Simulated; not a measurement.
The system is I.

```
I
1.0
     3.63503   -2.39502    0.00000
     3.63503    2.39502    0.00000
     0.00000    0.00000    9.79344
I
4
Direct
  0.64930 0.35070 0.38440
  0.14930 0.85070 0.11560
  0.35070 0.64930 0.61560
  0.85070 0.14930 0.88440
```

```yaml
Program: an electronic-structure code
Task: relaxation of cell and atoms
Functional: PBEsol
Dispersion: D3(BJ)
Potentials_or_basis: built-in PAW
Cutoff: "420 eV (not typed: the program's choice for these potentials)"
k_mesh: 7 × 7 × 3
Occupations: fermi-dirac, width 0.05 eV
Spin: no spin polarisation
```

At the start: volume 42.63 Å³/atom.

**Question.** Where does the relaxation end?

**Answer.** It ends after 8 steps and the volume is 35.70 Å³/atom (-16.3 %); space group Cmce (No. 64, to 0.05 Å).

Step by step:
```csv
step,energy change (eV),largest force (eV/Å),volume (Å³)
1,0.0000,0.7591,170.52
2,-0.2341,0.3032,153.27
3,-0.3421,0.1053,144.00
4,-0.3475,0.0128,140.88
5,-0.3508,0.0244,143.17
6,-0.3514,0.0791,143.07
7,-0.3531,0.0014,142.78
8,-0.3495,0.0014,142.78
```

Final structure:
```xyz
4
Lattice="3.4912 -2.1532 0.0000 3.4912 2.1532 0.0000 0.0000 0.0000 9.4971" Properties=species:S:1:pos:R:3 pbc="T T T"
I     3.4912   -0.7803    3.5793
I     3.4912    1.3729    1.1693
I     3.4912    0.7803    5.9178
I     3.4912   -1.3729    8.3278
```

Caveat: the volume moved by over 15 %; the plane-wave basis is chosen anew once the cell has moved, so the energies of steps on either side of that aren't comparable; the PAW data sets come from PBE, with cores solved anew for the run's functional, which leaves a small shift of forces and pressure.

Timing: the PBEsol+D3(BJ) cell relaxation behind this (4 atoms in its input) needed 59 s of wall time on 2 threads of Arm Neoverse V2, with a peak memory of 0.51 GiB. Launch command: `dft run input.yaml --threads 2 --pin off --max-ram 5632MiB --backend cpu --events-out ev --progress --plain --runs-dir out`. The host was shared with other jobs. The program was a development build.
